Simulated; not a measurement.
# SiO2 (Ima2): notebook

One crystal, SiO2, is run at these levels: RPBE, r2SCAN+D3(BJ), PBE; tasks: relaxation of cell and atoms, single point.

All numbers are computed with an electronic-structure code; they aren't measurements. Logs are shortened: lines on timing, memory, paths and dates and some standing lists are left out, and cuts for length are marked.

## Step 1: The crystal as given

It takes space group Ima2 (No. 46, orthorhombic). The conventional cell has a = 10.217 Å, b = 7.958 Å, c = 4.957 Å, α = 90.00°, β = 90.00°, γ = 90.00°. Si (site symmetry 1) is surrounded by 4 O at 1.61 to 1.62 Å. Around O (site symmetry 2) lie 2 Si at 1.61 Å. Around O (site symmetry m) lie 2 Si at 1.62 Å. O (site symmetry 1) is surrounded by 2 Si at 1.62 Å.

## Step 2: Relaxation of cell and atoms, RPBE

input.yaml

```yaml
crystal:
  lattice:
    - [-5.1085, 3.97895, 2.47825]
    - [5.1085, -3.97895, 2.47825]
    - [5.1085, 3.97895, -2.47825]
  atoms:
    - { symbol: Si, position: [0.1434, 0.89817, 0.04157] }
    - { symbol: Si, position: [0.8566, 0.10183, 0.95843] }
    - { symbol: Si, position: [0.1434, 0.60183, 0.74523] }
    - { symbol: Si, position: [0.8566, 0.39817, 0.25477] }
    - { symbol: O, position: [0.90569, 0.90569, 0.0] }
    - { symbol: O, position: [0.90569, 0.40569, 0.5] }
    - { symbol: O, position: [0.0339, 0.70843, 0.82547] }
    - { symbol: O, position: [0.88296, 0.20843, 0.17453] }
    - { symbol: O, position: [0.12464, 0.7359, 0.23008] }
    - { symbol: O, position: [0.50582, 0.89456, 0.76992] }
    - { symbol: O, position: [0.12464, 0.39456, 0.88874] }
    - { symbol: O, position: [0.50582, 0.2359, 0.11126] }
hamiltonian:
  xc: rpbe
  pseudopotentials: { kind: paw }
kpoints:
  mp_grid: { grid: [6, 6, 6] }
scf:
  occupations: { method: fermi_dirac, width: 0.05 }
output:
  forces: true
  stress: true
  eigenvalues: true
  write_density: true
  write_potential: true
  elf: true
  volumetric_format: npy
relax:
  f_tol: 0.01
  max_steps: 40
  cell: { stress_tol: 0.05 }
```

Potentials or basis: built-in PAW.

On the command line:

```bash
> dft run input.yaml --threads 4 --pin off --max-ram 11264MiB --backend cpu --events-out ev --progress --plain --runs-dir out
```

The program printed:

```text
Warning: RAYON_NUM_THREADS=4 ignored (pool sized by the plan → 4); use --threads N
Engine: dft, aarch64-unknown-linux-gnu
Pseudopotentials: kind: paw
Pseudopotential: Si, paw, valence charge 4, recommended cutoff 420 eV (normal), Si.paw
Pseudopotential: O, paw, valence charge 6, recommended cutoff 420 eV (normal), O.paw
Functional definition: RPBE
  parameter kappa = 0.804
  parameter beta = 0.06672455060314922
  exchange = rpbe_x(kappa = kappa, mu = beta*pi^2/3)
  correlation = pbe_c(beta = beta)
Crystal: 12 atoms, lattice volume = 201.496 Å³
Basis set: ecut = 420 eV, 3965 PW (Γ), exchange–correlation on 96×96×96 points (8 copies of the dense FFT grid, shifted against one another)
Bands: 44, of which v1, the nominal top of the filled ones, is band 32 counted from 1 (31 counted from 0)
Symmetry: 4 space group operations
Space group: Ima2 (ITA 46), of the structure as read, at distance tolerance 5.9e-5 Å
k-points: 46 of 216 (time reversal used)
Non-local potential: Si, projectors of the file, l = 0: 2, l = 1: 2, l = 2: 2
Non-local potential: O, projectors of the file, l = 0: 2, l = 1: 2, l = 2: 1
PAW form: soft (Blöchl's): semilocal exchange-correlation on the pseudo side does not see the compensation charge
PAW frozen core: Si, regenerated for the run's functional, and the local potential with it (the file was generated under x = pbe(κ = 0.804, μ = 0.2195149727645171), c = pbe(β = 0.06672455060314922))
PAW frozen core: O, regenerated for the run's functional, and the local potential with it (the file was generated under x = pbe(κ = 0.804, μ = 0.2195149727645171), c = pbe(β = 0.06672455060314922))
PAW one-centre angular grid: Si, 110 points (default); XC on 64 Gauss nodes
PAW one-centre angular grid: O, 110 points (default); XC on 64 Gauss nodes
Initial density: superposition of atomic densities (neutral atoms: chi_scale 0, normalization atom), corrected by the library's trained network
Initial wavefunctions: pseudopotential atomic-orbital guess
Functional: x = rpbe, c = pbe(β = 0.06672455060314922)
SCF iter   1: F=—  HF=-7122.619249 eV  |F-HF|=—  |Δ(HF+E_count)|=         —  Δρ=2.76e-3  dr2=1.34e-2  ethr=1.77e-3  ⟨swp⟩=7.0  Hψ=10743  notcnv=0  defer=83
preconditioner: auto → Resta (q_TF=auto, 2.254 Å⁻¹)  ε∞=2.6  [insulator: Δε(μ)=5.866 eV  Ē_g=16.625 eV  σ=0.050 eV  W_gap=1.00  n_scr=44 (ndim 8)  ℏωp=20.9 eV  f_vac=0.319  D(μ)=0.00/eV (n_scr^D=0)  ε∞_Penn≈2.6  vacuum switching on, ρ_ref=2.0e-2 e/Å³]
SCF iter   2: F=—  HF=-7122.624555 eV  |F-HF|=—  |Δ(HF+E_count)|=   5.31e-3  Δρ=1.48e-3  dr2=1.87e-3  ethr=2.10e-5  ⟨swp⟩=3.0  Hψ=4126  notcnv=0  defer=215
SCF iter   3: F=—  HF=-7122.627327 eV  |F-HF|=—  |Δ(HF+E_count)|=   2.77e-3  Δρ=4.84e-4  dr2=3.71e-4  ethr=2.92e-6  ⟨swp⟩=3.0  Hψ=3031  notcnv=0  defer=215
SCF iter   4: F=—  HF=-7122.627477 eV  |F-HF|=—  |Δ(HF+E_count)|=   1.49e-4  Δρ=7.90e-5  dr2=9.97e-6  ethr=5.80e-7  ⟨swp⟩=2.0  Hψ=3211  notcnv=0  defer=215
SCF iter   5: F=—  HF=-7122.627280 eV  |F-HF|=—  |Δ(HF+E_count)|=   1.97e-4  Δρ=5.71e-5  dr2=4.41e-6  ethr=1.56e-8  ⟨swp⟩=2.0  Hψ=3496  notcnv=0  defer=215
SCF iter   6: F=—  HF=-7122.627279 eV  |F-HF|=—  |Δ(HF+E_count)|=   4.79e-7  Δρ=1.01e-5  dr2=1.60e-7  ethr=6.89e-9  ⟨swp⟩=2.0  Hψ=3017  notcnv=0  defer=215
SCF iter   7: F=-7122.627280 eV  HF=-7122.627280 eV  |F-HF|=4.16e-9  |Δ(HF+E_count)|=   2.37e-7  Δρ=2.43e-6  dr2=8.76e-9  ethr=1.56e-10  ⟨swp⟩=18.1  Hψ=15993  notcnv=0
SCF 1 converged in 7 iterations: F = -7122.627280 eV  dr2 = 8.76e-9
relax step   1: F+E_penalty+E_count = -7122.62727954 eV  Δ(F+E_penalty+E_count) = +0.000e0 eV  max|allowed force component| = 5.726e-1 eV/Å  Δτ_max = 0.0000 Å  P = +5.324 GPa  Ω = 201.496 Å³  (7 SCF iters, dr2 threshold 1.00e-7 eV, accepted)
Crystal: 12 atoms, lattice volume = 206.459 Å³
Basis set: ecut = 420 eV, 4061 PW (Γ), exchange–correlation on 96×96×96 points (8 copies of the dense FFT grid, shifted against one another)
Initial density: handed on by an earlier stage of this run
Initial wavefunctions: those handed on with the density
iter 1 solved again at ethr=5.29e-5 eV; its pass at ethr=3.10e-3 eV (dr2=3.39e-2 eV) is discarded
[... 132 lines left out ...]
SCF iter   6: F=-7122.915655 eV  HF=-7122.915655 eV  |F-HF|=4.46e-11  |Δ(HF+E_count)|=   1.13e-9  Δρ=1.78e-7  dr2=4.89e-11  ethr=1.00e-12  ⟨swp⟩=8.0  Hψ=11005  notcnv=0
SCF 12 converged in 6 iterations: F = -7122.915655 eV  dr2 = 4.89e-11
relax step  12: F+E_penalty+E_count = -7122.91565469 eV  Δ(F+E_penalty+E_count) = -1.502e-3 eV  max|allowed force component| = 2.172e-3 eV/Å  Δτ_max = 0.0000 Å  P = +0.003 GPa  Ω = 224.797 Å³  stress off target by 4.77e-2 GPa  SCF on the basis re-selected at this cell (its energy is not comparable with the rows above)  (6 SCF iters)
basis re-selected at this cell: Δ(F+E_penalty+E_count) = -1.502e-3 eV, ΔP = +0.004 GPa vs the last step (what re-selecting the basis moved, of the pressure what is left beyond the Pulay correction that the steps carried, after the strain that the cell walked since its last selection, with what the two solves' SCF thresholds leave and, on support functions, any second-order correction that the steps lacked; it is no measure of the basis error at this ecutwfc). This SCF's stress stands 4.77e-2 GPa from its target on what of the cell is left free (relax.cell.stress_tol is 5.00e-2 GPa) and its largest allowed force component is 2.17e-3 eV/Å (relax.f_tol is 1.00e-2 eV/Å): within both
WARN: The output density's exchange-correlation potential varies sharply where the density is thin. Do not read a vacuum level from v_tot or v_xc, or from such a field of the output density. On a cell that repeats whose density bears no net charge and no dipole along the vacuum's axis use v_es (v_loc + v_h of the components); under efield.dipole_correction with no amplitude use v_es + v_field, which holds any external_charges[].barrier, or the levels of the report's work_function block, which leave it out; under a non-zero efield.amplitude the vacuum is tilted and has no level; on a cell that repeats and bears such a dipole with no correction it is tilted too, and efield.dipole_correction with no amplitude gives each side of its ramp a level where efield: is served; in a cell that repeats whose density bears a net charge (total_charge, or a fill off its count) it is curved and has none; of a slab under crystal.periodic whose density bears no net charge use v_es, which has a level on each side, short of where the two are joined; of another it falls or rises all the way out and has none; of a slab beside external_charges read slab_vacuum_level instead, which it has where they leave it neutral. The grid or the basis barely resolves most such structure, and the values can differ between equally converged runs; as a rule a tighter scf.convergence.dr2_threshold does not remove it. Where the density itself ripples (under the LDA too) a higher basis.ecutwfc lessens it. The files hold the spikes' plane waves up to the density's cutoff. Files: v_tot_of_output_density and the like, and their columns of v_z.tsv (output.write_potential); v_xc_of_output_density and the like, and their columns of v_comp_z.tsv (output.write_potential_components). Measured: with its Gaussian average of σ = 0.25 Å subtracted twice, the exchange-correlation potential is over 0.1 eV at 3528 of the grid points where the equally averaged density (valence and model cores) is under 1e-3 e/Å³, and 4.97 eV at the most among them, at an averaged density of 1.8e-4 e/Å³. The input density's (outcome.potential() and, of a run that writes arrays, v_tot and v_xc) is over 0.1 eV, so measured, at 3528 points of its own thin density, 4.97 eV at the most. See output.write_potential in the manual, Limitations
SCF converged after 6 iterations
Free energy (F): -7122.915655 eV
Harris-Foulkes:  -7122.915655 eV  (|F-HF|=4.46e-11)
Internal energy: -7122.915655 eV  (E = F + TS)
E sigma→0 (E₀):  -7122.915655 eV
Fermi energy:    2.207358 eV
--- Per-component energies (eV) ---
  E_band       = -475.306641
  E_kinetic    = 1605.279272
  E_local      = -5997.334090  (includes V_loc(G=0)·N_el)
  E_nonlocal   = 468.790461
  E_hartree    = 2347.227606
  E_xc         = -819.156266
  E_vxc        = -947.330730  (∫ρ·V_xc dr)
  E_paw        = -3346.129278  (= ΣΔE_a)
  E_vpaw       = -299.186957  (= ΣTr[D̂ρ^β])
  E_aug_tail   = 0.020461  (compensation charges beyond the density's cutoff)
  E_ewald      = -1381.350676
  E_core_change = -0.263143  (= ΣΔE_core)
  E_smearing   = -0.000000  (= −TS)
  E_closure    = 0.000000  (closes the sum)
  Σ components = -7122.915655   (vs F -7122.915655, Δ=0.00e0)
--- Forces (eV/Å), atoms counted from 1 ---
  atom   1  Si    -0.00206014     0.00033493     0.00115704
  atom   2  Si     0.00206014    -0.00033493     0.00115704
  atom   3  Si     0.00206014     0.00033493     0.00115704
  atom   4  Si    -0.00206014    -0.00033493     0.00115704
  atom   5  O     -0.00000000    -0.00000000     0.00105931
  atom   6  O      0.00000000     0.00000000     0.00105931
  atom   7  O      0.00000000     0.00217172     0.00033421
  atom   8  O     -0.00000000    -0.00217172     0.00033421
  atom   9  O      0.00165944    -0.00035586    -0.00185389
  atom  10  O     -0.00165944     0.00035586    -0.00185389
  atom  11  O     -0.00165944    -0.00035586    -0.00185389
  atom  12  O      0.00165944     0.00035586    -0.00185389
  max |Σ_I F_I| component: 3.96e-7 eV/Å
--- Stress (GPa, compression-positive) ---
       -0.047716       0.000000       0.000000
        0.000000       0.031213       0.000000
        0.000000       0.000000       0.024277
  P = ⅓ Tr σ = 0.0026 GPa (0.026 kbar)
--- Band table (eV; the first three rows and the last of 46) ---
  k-point 0: bands = ["-19.8598", "-18.9894", "-18.5522", "-18.4757", "-17.9680", "-17.9254", "-17.9141", "-17.9123", "-9.0578", "-8.6828", "-8.1639", "-6.0856", "-6.0042", "-5.8344", "-5.8294", "-5.4321", "-3.9046", "-3.4003", "-3.0092", "-2.8668", "-2.5221", "-2.4280", "-2.4098", "-2.3590", "-1.8864", "-1.8560", "-1.6894", "-1.6866", "-1.5589", "-1.0936", "-0.9652", "-0.9068", "4.8847", "7.8938", "8.1680", "8.2325", "8.7254", "8.8104", "9.0265", "9.1259", "9.2563", "9.5888", "9.9470", "10.2436"]
  k-point 1: bands = ["-19.8312", "-19.0704", "-18.6056", "-18.3702", "-17.9612", "-17.9274", "-17.9138", "-17.9115", "-9.1888", "-8.7365", "-7.9159", "-6.1328", "-5.9745", "-5.8494", "-5.8091", "-5.4682", "-3.8897", "-3.3999", "-3.0200", "-2.8506", "-2.5299", "-2.4891", "-2.4210", "-2.3608", "-2.0185", "-1.8479", "-1.7697", "-1.7023", "-1.3597", "-1.0681", "-0.9994", "-0.8424", "5.0426", "7.5558", "8.1558", "8.2774", "8.6975", "8.7899", "9.0711", "9.1946", "9.2444", "9.7551", "9.9349", "10.2932"]
  k-point 2: bands = ["-19.7580", "-19.2298", "-18.6307", "-18.2633", "-17.9446", "-17.9284", "-17.9169", "-17.9080", "-9.4002", "-8.7525", "-7.5393", "-6.2468", "-5.9045", "-5.8520", "-5.7883", "-5.5612", "-3.8536", "-3.4020", "-3.0186", "-2.8346", "-2.6998", "-2.5001", "-2.4155", "-2.3668", "-2.1355", "-1.9354", "-1.7803", "-1.7299", "-1.1586", "-1.0251", "-0.9997", "-0.7682", "5.4718", "6.8762", "8.1208", "8.3876", "8.6438", "8.7639", "9.0926", "9.2364", "9.5220", "9.6853", "9.9567", "10.2639"]
  k-point 45: bands = ["-19.4802", "-19.4442", "-19.0012", "-17.9460", "-17.9320", "-17.9254", "-17.9146", "-17.8997", "-10.0268", "-7.9732", "-7.0016", "-6.8615", "-6.2202", "-5.8153", "-5.6425", "-5.4187", "-3.7777", "-3.4901", "-3.0607", "-3.0558", "-2.7075", "-2.5755", "-2.5068", "-2.2897", "-2.1525", "-2.1013", "-1.8718", "-1.6865", "-1.0875", "-1.0073", "-0.6905", "-0.6842", "6.7697", "6.8468", "7.1263", "7.4172", "8.4468", "8.6242", "9.1265", "9.5985", "9.7717", "9.9440", "10.1473", "10.4858"]
--- Relaxed structure (9 steps of the walk, 9 accepted, 3 SCFs on fresh bases) ---
  F+E_penalty+E_count = -7122.91565469 eV   max|allowed force component| = 2.172e-3 eV/Å   (the final SCF, on the basis selected at the relaxed cell)
  cell:  # Å, volume = 224.7971 Å³
    - [-4.998502362120086, 4.3297729495572534, 2.5967237146300177]
    - [4.998502362120086, -4.3297729495572534, 2.5967237146300177]
    - [4.998502362120086, 4.3297729495572534, -2.5967237146300177]
  atoms:
    - { symbol: Si, position: [0.1493235425369785, 0.9066674284453882, 0.056751887877140084] }
    - { symbol: Si, position: [0.8499155405682478, 0.09257165465983812, 0.9432481121228599] }
    - { symbol: Si, position: [0.14932354253697844, 0.5925716546598383, 0.7426561140915905] }
    - { symbol: Si, position: [0.849915540568248, 0.4066674284453881, 0.2573438859084098] }
    - { symbol: O, position: [0.9421080049857996, 0.9421080049857996, 1.606654836982531e-20] }
    - { symbol: O, position: [0.9421080049857997, 0.4421080049857996, 0.5000000000000001] }
    - { symbol: O, position: [0.07491018255324107, 0.7279332285625998, 0.8469769539906414] }
    - { symbol: O, position: [0.8809562745719584, 0.2279332285625997, 0.15302304600935876] }
    - { symbol: O, position: [0.07201865433357524, 0.7277322204443633, 0.22445119143156395] }
    - { symbol: O, position: [0.5032810290127994, 0.8475674629020113, 0.7755488085684361] }
    - { symbol: O, position: [0.07201865433357543, 0.34756746290201146, 0.8442864338892123] }
    - { symbol: O, position: [0.5032810290127994, 0.2277322204443631, 0.15571356611078785] }
```

It took 3 min on 4 threads of Arm Neoverse V2, shared host; peak memory 0.75 GiB.

Results:

```yaml
Free_energy: -7122.9157 eV
Relaxed_volume: 18.73 Å³/atom
Relaxed_cell: a = 7.105 Å, b = 7.105 Å, c = 7.105 Å, α = 90.57°, β = 104.90°, γ = 137.12°
Space_group_after_relaxing_to_0.05_Å: Ima2 (No. 46)
Energy_gained_by_relaxing: 24.0 meV/atom
Ionic_steps: 12
Pressure_after_relaxing: 0.0 GPa
Band_gap_on_the_k_mesh: 5.56 eV, indirect (least direct gap 5.79 eV)
```

Forces on the atoms (eV/Å):
```
Si  -0.002  0.000  0.001
Si   0.002  0.000  0.001
Si   0.002  0.000  0.001
Si  -0.002  0.000  0.001
O    0.000  0.000  0.001
O    0.000  0.000  0.001
O    0.000  0.002  0.000
O    0.000 -0.002  0.000
O    0.002  0.000 -0.002
O   -0.002  0.000 -0.002
O   -0.002  0.000 -0.002
O    0.002  0.000 -0.002
```

Step by step:
```tsv
step	energy change (eV)	largest force (eV/Å)	volume (Å³)
1	0.0000	0.6118	201.50
2	-0.1041	0.3561	206.46
3	-0.1567	0.2018	213.69
4	-0.1784	0.0720	218.56
5	-0.1808	0.0521	219.17
6	-0.1818	0.0076	218.94
7	-0.2633	0.0072	218.94
8	-0.2709	0.0123	223.15
9	-0.2693	0.0041	224.21
10	-0.2867	0.0044	224.21
11	-0.2869	0.0023	224.80
12	-0.2884	0.0025	224.80
```

Final structure:
```cif
data_structure
_symmetry_space_group_name_H-M 'P 1'
_symmetry_Int_Tables_number 1
_cell_length_a 7.1046
_cell_length_b 7.1046
_cell_length_c 7.1046
_cell_angle_alpha 90.573
_cell_angle_beta 104.903
_cell_angle_gamma 137.123
_cell_volume 224.80
loop_
_atom_site_label
_atom_site_type_symbol
_atom_site_fract_x
_atom_site_fract_y
_atom_site_fract_z
_atom_site_occupancy
Si1 Si 0.14932 0.90667 0.05675 1
Si2 Si 0.84992 0.09257 0.94325 1
Si3 Si 0.14932 0.59257 0.74266 1
Si4 Si 0.84992 0.40667 0.25734 1
O1 O 0.94211 0.94211 0.00000 1
O2 O 0.94211 0.44211 0.50000 1
O3 O 0.07491 0.72793 0.84698 1
O4 O 0.88096 0.22793 0.15302 1
O5 O 0.07202 0.72773 0.22445 1
O6 O 0.50328 0.84757 0.77555 1
O7 O 0.07202 0.34757 0.84429 1
O8 O 0.50328 0.22773 0.15571 1
```

Levels at points of the mesh, in eV from the valence-band top:
```tsv
k point	band 30	band 31	band 32	band 33	band 34	band 35
(0.00, 0.00, 0.00)	-0.42	-0.29	-0.23	5.56	8.57	8.84
(0.00, 0.00, -0.50)	-0.36	-0.26	-0.07	6.62	6.99	8.77
(0.00, -0.50, 0.00)	-0.80	-0.16	-0.16	7.79	7.79	8.93
(0.00, -0.50, -0.50)	-0.69	-0.46	0.00	7.62	8.14	8.59
(-0.50, -0.50, -0.50)	-0.33	-0.02	-0.01	7.44	7.52	7.80
```

Caveat: the plane-wave basis is chosen anew once the cell has moved, so the energies of steps on either side of that aren't comparable; the pressure holds a Pulay correction of +0.4 GPa for the finite cutoff; the volume moved by +12 % from the deposited cell, more than functionals usually miss; the PAW data sets come from PBE, with cores solved anew for the run's functional, which leaves a small shift of forces and pressure.

## Step 3: Relaxation of cell and atoms, r2SCAN+D3(BJ)

Edit input.yaml of step 2 so:

```diff
@@ -19,4 +19,5 @@
 hamiltonian:
-  xc: rpbe
+  xc: r2scan
   pseudopotentials: { kind: paw }
+  dispersion: d3bj
 kpoints:
@@ -29,6 +30,2 @@
   eigenvalues: true
-  write_density: true
-  write_potential: true
-  elf: true
-  volumetric_format: npy
 relax:
```

Potentials or basis: built-in PAW.

On the command line:

```bash
> dft run input.yaml --threads 4 --pin off --max-ram 11264MiB --backend cpu --events-out ev --progress --plain --runs-dir out
```

It took 3.8 min on 4 threads of Arm Neoverse V2, shared host; peak memory 1.3 GiB.

Results (log left out):

* Free energy: -7120.7565 eV
* Relaxed volume: 17.57 Å³/atom
* Relaxed cell: a = 6.970 Å, b = 6.970 Å, c = 6.970 Å, α = 89.95°, β = 105.29°, γ = 137.49°
* Space group after relaxing (to 0.05 Å): Ima2 (No. 46)
* Energy gained by relaxing: 6.8 meV/atom
* Ionic steps: 9
* Pressure after relaxing: 0.0 GPa
* Largest force after relaxing: 0.006 eV/Å
* Band gap on the k mesh: 6.48 eV, indirect (least direct gap 6.73 eV)

Forces in eV/Å, atoms in the order of the input:
```
Si   0.002  0.002  0.003
Si  -0.002 -0.002  0.003
Si  -0.002  0.002  0.003
Si   0.002 -0.002  0.003
O    0.000  0.000  0.000
O    0.000  0.000  0.000
O    0.000 -0.002  0.000
O    0.000  0.002  0.000
O    0.000  0.006 -0.003
O    0.000 -0.006 -0.003
O    0.000  0.006 -0.003
O    0.000 -0.006 -0.003
```

Step by step:
```csv
step,energy change (eV),largest force (eV/Å),volume (Å³)
1,0.0000,0.3971,201.50
2,-0.0182,0.3062,201.15
3,-0.0509,0.0947,202.25
4,-0.0752,0.1461,208.51
5,-0.0794,0.0345,209.72
6,-0.0798,0.0087,210.49
7,-0.0798,0.0122,210.88
8,-0.0798,0.0063,210.79
9,-0.0817,0.0064,210.79
```

Final structure:
```
Si O
1.0
    -4.93075    4.22937    2.52695
     4.93075   -4.22937    2.52695
     4.93075    4.22937   -2.52695
Si O
4 8
Direct
  0.14892 0.90660 0.05616
  0.85044 0.09276 0.94384
  0.14892 0.59276 0.74232
  0.85044 0.40660 0.25768
  0.92972 0.92972 0.00000
  0.92972 0.42972 0.50000
  0.06955 0.72227 0.84728
  0.87499 0.22227 0.15272
  0.08848 0.73556 0.23082
  0.50474 0.85766 0.76918
  0.08848 0.35766 0.85292
  0.50474 0.23556 0.14708
```

Levels at points of the mesh, in eV from the valence-band top:
```csv
k point,band 28,band 29,band 30,band 31,band 32,band 33,band 34,band 35,band 36,band 37
"(0.00, 0.00, 0.00)",-1.06,-0.96,-0.48,-0.45,-0.25,6.48,9.73,10.01,10.28,10.48
"(0.00, 0.00, -0.50)",-1.13,-0.52,-0.48,-0.30,-0.12,7.55,8.01,10.19,10.19,10.26
"(0.00, -0.50, 0.00)",-1.20,-0.89,-0.89,-0.17,-0.17,8.83,8.83,9.97,9.97,10.47
"(0.00, -0.50, -0.50)",-1.03,-0.88,-0.79,-0.49,0.00,8.84,9.10,9.59,9.85,10.04
"(-0.50, -0.50, -0.50)",-1.10,-0.55,-0.49,-0.03,-0.02,8.42,8.59,8.92,9.15,10.19
```

Caveat: the plane-wave basis is chosen anew once the cell has moved, so the energies of steps on either side of that aren't comparable; the PAW data sets come from PBE, with cores solved anew for the run's functional, which leaves a small shift of forces and pressure; the dispersion damping was fitted for another functional or another form of the correction. A k mesh can miss the band edges.

(Part 1 of 2 ends here.)
